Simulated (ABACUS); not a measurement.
# HgS (Fm-3m) in ABACUS: a series of runs

The runs below take HgS through single point, relaxation of cell and atoms, with AM05, PBE.

Program: ABACUS 3.10.1. These are calculated values, not measurements. Logs are shortened: lines on timing, memory, paths and dates and some standing lists are left out, and cuts for length are marked.

**1. The structure**

It takes space group Fm-3m (No. 225, cubic). The conventional cell has a = 5.582 Å, b = 5.582 Å, c = 5.582 Å, α = 90.00°, β = 90.00°, γ = 90.00°. Hg (site symmetry m-3m) is surrounded by 6 S at 2.79 Å. S (site symmetry m-3m) is surrounded by 6 Hg at 2.79 Å.

Measurements of this composition are mostly on another form, of space group No. 152.

**2. Single point, AM05**

Input file INPUT:

```
INPUT_PARAMETERS
suffix              HgS
calculation         scf
basis_type          pw
pseudo_dir          ./
symmetry            1
dft_functional      GGA_X_AM05+GGA_C_AM05
ecutwfc             55
pseudo_rcut         10
nspin               1
nbands              23
ks_solver           dav
smearing_method     fd
smearing_sigma      0.00367493
scf_thr             1e-08
scf_nmax            100
mixing_type         broyden
mixing_beta         0.7
cal_force           1
cal_stress          1
ecutrho             440
out_chg             1
kpar                4
```

Input file STRU:

```
ATOMIC_SPECIES
Hg 200.5920 Hg_ONCV_PBE-1.0.oncvpsp.upf
S 32.0600 s_pbe_v1.4.uspp.F.UPF

LATTICE_CONSTANT
1.8897261246

LATTICE_VECTORS
0.0000000000 2.7907650000 2.7907650000
2.7907650000 0.0000000000 2.7907650000
2.7907650000 2.7907650000 0.0000000000

ATOMIC_POSITIONS
Direct

Hg
0.0
1
0.0000000000 0.0000000000 0.0000000000 1 1 1

S
0.0
1
0.5000000000 0.5000000000 0.5000000000 1 1 1
```

Input file KPT:

```
K_POINTS
0
Gamma
6 6 6 0 0 0
```

Potentials or basis: SSSP 1.3 efficiency PBE, plane waves.

Run with:

```console
OMP_NUM_THREADS=1 mpirun -np 4 abacus > log
```

running log:

```text
ABACUS v3.10.1

               Atomic-orbital Based Ab-initio Computation at UStc

 ------------------------------------------------------------------------------------

 READING GENERAL INFORMATION
                           global_out_dir = OUT.HgS/
                           global_in_card = INPUT
                               pseudo_dir = ./
                              orbital_dir =
                                    DSIZE = 4
                                    GSIZE = 1

 READING UNITCELL INFORMATION
                                    ntype = 2
                  lattice constant (Bohr) = 1.88973
              lattice constant (Angstrom) = 1

 READING ATOM TYPE 1
                               atom label = Hg
                      L=0, number of zeta = 1
                      L=1, number of zeta = 1
                      L=2, number of zeta = 1
             number of atom for this type = 1

 READING ATOM TYPE 2
                               atom label = S
                      L=0, number of zeta = 1
                      L=1, number of zeta = 1
                      L=2, number of zeta = 1
             number of atom for this type = 1

                        TOTAL ATOM NUMBER = 2
DIRECT COORDINATES
    atom                   x                   y                   z     mag                  vx                  vy                  vz
taud_Hg1            0.0000000000        0.0000000000        0.0000000000  0.0000        0.0000000000        0.0000000000        0.0000000000
taud_S1            0.5000000000        0.5000000000        0.5000000000  0.0000        0.0000000000        0.0000000000        0.0000000000

                          Volume (Bohr^3) = 293.357
                             Volume (A^3) = 43.471

 Lattice vectors: (Cartesian coordinate: in unit of a_0)
                   +0            +2.79076            +2.79076
             +2.79076                  +0            +2.79076
             +2.79076            +2.79076                  +0
 Reciprocal vectors: (Cartesian coordinate: in unit of 2 pi/a_0)
            -0.179162           +0.179162           +0.179162
            +0.179162           -0.179162           +0.179162
            +0.179162           +0.179162           -0.179162
 The esolver type has been set to : ksdft_pw

                PAO radial cut off (Bohr) = 10

 Read in pseudopotential file is Hg_ONCV_PBE-1.0.oncvpsp.upf
                     pseudopotential type = NC
          exchange-correlation functional = PBE
                 nonlocal core correction = 0
                        valence electrons = 20
                                     lmax = 3
                           number of zeta = 4
                     number of projectors = 8
                           L of projector = 0
                           L of projector = 0
                           L of projector = 1
                           L of projector = 1
                           L of projector = 2
                           L of projector = 2
                           L of projector = 3
                           L of projector = 3
 XC functional updated to : GGA_X_AM05+GGA_C_AM05
          exchange-correlation functional = GGA_X_AM05+GGA_C_AM05
                PAO radial cut off (Bohr) = 10

 Read in pseudopotential file is s_pbe_v1.4.uspp.F.UPF
                     pseudopotential type = US
          exchange-correlation functional = PBE
                 nonlocal core correction = 1
                        valence electrons = 6
                                     lmax = 2
                           number of zeta = 2
                     number of projectors = 6
                           L of projector = 0
                           L of projector = 0
                           L of projector = 1
                           L of projector = 1
                           L of projector = 2
                           L of projector = 2
 XC functional updated to : GGA_X_AM05+GGA_C_AM05
          exchange-correlation functional = GGA_X_AM05+GGA_C_AM05
     initial pseudo atomic orbital number = 14

 SETUP THE ELECTRONS NUMBER
            electron number of element Hg = 20
      total electron number of element Hg = 20
             electron number of element S = 6
       total electron number of element S = 6
            AUTOSET number of electrons:  = 26
                           occupied bands = 13
                                   NBANDS = 23
                                   NLOCAL = 18

%%%%%%%%%%%%%%%%%%%%%%%%%%%%%%%%%%%%%%%%%%%%%%%%%%%%%%%%%%%%%%%%%%%%%%%%%%%%%%%%%%%%%%%%%%%%%%%%%%%%%%%%%%
 Warning: the number of valence electrons in pseudopotential > 12 for Hg: [Xe] 4f14 5d10 6s2
 Pseudopotentials with additional electrons can yield (more) accurate outcomes, but may be less efficient.
 If you're confident that your chosen pseudopotential is appropriate, you can safely ignore this warning.
%%%%%%%%%%%%%%%%%%%%%%%%%%%%%%%%%%%%%%%%%%%%%%%%%%%%%%%%%%%%%%%%%%%%%%%%%%%%%%%%%%%%%%%%%%%%%%%%%%%%%%%%%%

 SETUP THE PLANE WAVE BASIS
 energy cutoff for charge/potential (unit:Ry) = 220
            fft grid for charge/potential = [ 36, 36, 36 ]
                        fft grid division = [ 1, 1, 1 ]
        big fft grid for charge/potential = [ 50, 50, 50 ]
                                     nbxx = 125000
                                     nrxx = 46656

 SETUP PLANE WAVES FOR CHARGE/POTENTIAL
                    number of plane waves = 16265
                         number of sticks = 847

 PARALLEL PW FOR CHARGE/POTENTIAL
     PROC   COLUMNS(POT)             PW
        1            847          16265
 --------------- sum -------------------
        1            847          16265
                            number of |g| = 209
                                  max |g| = 19.8694
                                  min |g| = 0

 energy cutoff for dense charge/potential (unit:Ry) = 440
      fft grid for dense charge/potential = [ 50, 50, 50 ]
                                     nrxx = 125000

 SETUP PLANE WAVES FOR dense CHARGE/POTENTIAL
                    number of plane waves = 45671
                         number of sticks = 1675

 PARALLEL PW FOR dense CHARGE/POTENTIAL
     PROC   COLUMNS(POT)             PW
        1           1675          45671
 --------------- sum -------------------
        1           1675          45671
                            number of |g| = 416
                                  max |g| = 39.6745
                                  min |g| = 0

----------- Double Check Mixing Parameters Begin ------------
mixing_type: broyden
mixing_beta: 0.7
mixing_gg0: 1
mixing_gg0_min: 0.1
mixing_ndim: 8
----------- Double Check Mixing Parameters End ------------

 LATTICE VECTORS: (CARTESIAN COORDINATE: IN UNIT OF A0)
                   +0            +2.79076            +2.79076
             +2.79076                  +0            +2.79076
             +2.79076            +2.79076                  +0
                       right hand lattice = 1
                                   NORM_A = 3.94674
                                   NORM_B = 3.94674
                                   NORM_C = 3.94674
                           ALPHA (DEGREE) = 60
                           BETA  (DEGREE) = 60
                           GAMMA (DEGREE) = 60

 The lattice vectors have been changed (STRU_SIMPLE.cif)

(for optimal symmetric configuration:)
                             BRAVAIS TYPE = 3
                     BRAVAIS LATTICE NAME = 03. Cubic F (face-centered)
                                    ibrav = 3
                                    IBRAV = 3
                                  BRAVAIS = FACE CENTERED CUBIC
                       LATTICE CONSTANT A = 5.58153
Original cell was already a primitive cell.
                        ROTATION MATRICES = 48
              PURE POINT GROUP OPERATIONS = 48
                   SPACE GROUP OPERATIONS = 48
                              POINT GROUP = O_h
               POINT GROUP IN SPACE GROUP = O_h

 SETUP K-POINTS
                                    nspin = 1
                   Input type of k points = Monkhorst-Pack(Gamma)
                                   nkstot = 216
                       right hand lattice = 1
(for reciprocal lattice: )
                             BRAVAIS TYPE = 2
                     BRAVAIS LATTICE NAME = 02. Cubic I (body-centered)
                                    ibrav = 2
                       right hand lattice = 1
(for k-lattice: )
                             BRAVAIS TYPE = 2
                     BRAVAIS LATTICE NAME = 02. Cubic I (body-centered)
                                    ibrav = 2
                       right hand lattice = 1
                        ROTATION MATRICES = 48
                               nkstot_ibz = 16
K-POINTS REDUCTION ACCORDING TO SYMMETRY
     IBZ    DIRECT_X    DIRECT_Y    DIRECT_Z  WEIGHT  ibz2bz
       1  0.00000000  0.00000000  0.00000000  0.0046       0
       2  0.16666667  0.16666667  0.16666667  0.0370       1
       3  0.33333333  0.33333333  0.33333333  0.0370       2
       4  0.50000000  0.50000000  0.50000000  0.0185       3
       5  0.16666667  0.16666667  0.00000000  0.0278       7
       6  0.33333333  0.33333333  0.16666667  0.1111       8
[... 8 lines left out ...]
      15  0.50000000  0.33333333 -0.33333333  0.1111      52
      16  0.50000000  0.33333333 -0.16666667  0.0556      58

                               nkstot now = 16
[... K-POINTS DIRECT COORDINATES: 16 rows ...]

           k-point number in this process = 4
       minimum distributed K point number = 4
[... stars of the k points ...]

[... K-POINTS CARTESIAN COORDINATES: 4 rows ...]

[... K-POINTS DIRECT COORDINATES: 4 rows ...]

 SETUP PLANE WAVES FOR WAVE FUNCTIONS
     energy cutoff for wavefunc (unit:Ry) = 55
              fft grid for wave functions = [ 36, 36, 36 ]
                    number of plane waves = 2445
                         number of sticks = 241

 PARALLEL PW FOR WAVE FUNCTIONS
     PROC   COLUMNS(POT)             PW
        1            241           2445
 --------------- sum -------------------
        1            241           2445

 SETUP NONLOCAL PSEUDOPOTENTIALS IN PLANE WAVE BASIS
 Hg non-local projectors:
 projector 1 L=0
 projector 2 L=0
 projector 3 L=1
 projector 4 L=1
 projector 5 L=2
 projector 6 L=2
 projector 7 L=3
 projector 8 L=3
 S non-local projectors:
 projector 1 L=0
 projector 2 L=0
 projector 3 L=1
 projector 4 L=1
 projector 5 L=2
 projector 6 L=2
      TOTAL NUMBER OF NONLOCAL PROJECTORS = 50

 Init Non-Local PseudoPotential table :
 Init Non-Local-Pseudopotential done.

                                     npwx = 2036

 Make real space PAO into reciprocal space.
       max mesh points in Pseudopotential = 1001
     dq(describe PAO in reciprocal space) = 0.01
                                    max q = 894

 number of pseudo atomic orbitals for Hg is 4
WARNING: norm of atomic wavefunction # 3 of atomic type Hg is 0.999982, renormalized

 number of pseudo atomic orbitals for S is 2
WARNING: norm of atomic wavefunction # 2 of atomic type S is 0.999995, renormalized

 -------------------------------------------
 SELF-CONSISTENT
 -------------------------------------------
                                 init_chg = atomic

 PW ALGORITHM --------------- ION=   1  ELEC=   1--------------------------------

 Notice: Threshold on eigenvalues was too large.
 hsover_error=0.26 > DRHO=0.120506
 Origin diag ethr = 0.01
 New diag ethr = 0.000463486

 Density error is 0.120708039875
                          Error Threshold = 0.000463485730875
----------------------------------------------------------
     Energy           Rydberg                 eV
----------------------------------------------------------
 E_KohnSham     -333.6753861874      -4539.8865344995
 E_Harris       -337.8539027959      -4596.7381695619
 E_Fermi        0.7430953769         10.1103312835
----------------------------------------------------------
[... 87 lines left out ...]
 Density error is 2.87920548994e-10
                          Error Threshold = 2.56210584318e-10
----------------------------------------------------------
     Energy           Rydberg                 eV
----------------------------------------------------------
 E_KohnSham     -333.7228105749      -4540.5317763939
 E_KS(sigma->0) -333.7221670391      -4540.5230206392
 E_Harris       -333.7227037108      -4540.5303224325
 E_band         -32.2628996930       -438.9592698275
 E_one_elec     -177.5294034261      -2415.4114491352
 E_Hartree      93.4347202824        1271.2445868771
 E_xc           -35.3085428889       -480.3973713667
 E_Ewald        -214.3182974706      -2915.9500312597
 E_entropy(-TS) -0.0012870717        -0.0175115094
 E_descf        0.0000000000         0.0000000000
 E_exx          0.0000000000         0.0000000000
 E_Fermi        0.7551577349         10.2744480840
----------------------------------------------------------

 charge density convergence is achieved
 final etot is -4540.5317764 eV
 EFERMI = 10.274448084 eV

 STATE ENERGY(eV) AND OCCUPATIONS    NSPIN == 1
 1/4 kpoint (Cartesian) = 0.0000 0.0000 0.0000 (1989 pws)
       1       -104.133     0.00925926
       2       -52.3194     0.00925926
       3       -52.3194     0.00925926
       4       -52.3194     0.00925926
       5       -2.95459     0.00925926
       6        4.09045     0.00925926
[... 90 lines left out ...]
      22        27.2257        0.00000
      23        27.2257        0.00000

------------------------------------------------------------------------------------------
 TOTAL-FORCE (eV/Angstrom)
------------------------------------------------------------------------------------------
                       Hg1         0.0000000000         0.0000000000         0.0000000000
                        S1         0.0000000000         0.0000000000         0.0000000000
------------------------------------------------------------------------------------------

----------------------------------------------------------------
 TOTAL-STRESS (KBAR)
----------------------------------------------------------------
       -43.6157106517        -0.0000000000        -0.0000000000
        -0.0000000000       -43.6157106517         0.0000000000
        -0.0000000000         0.0000000000       -43.6157106517
----------------------------------------------------------------
 TOTAL-PRESSURE: -43.615711 KBAR

 --------------------------------------------
 !FINAL_ETOT_IS -4540.5317763938555800 eV
 --------------------------------------------
```

Run time: 20 s. Hardware: 4 MPI ranks of Intel Xeon Platinum 8488C (Sapphire Rapids), shared host; peak memory 1 GiB.

Results:

| Item | Value |
| --- | --- |
| Free energy | -4540.5318 eV |
| Pressure | -4.4 GPa |
| Band gap on the k mesh | none (metal or under the smearing width) |

Caveat: the potentials were made for another functional, which shifts forces and pressure.

[end of part 1 of 3]
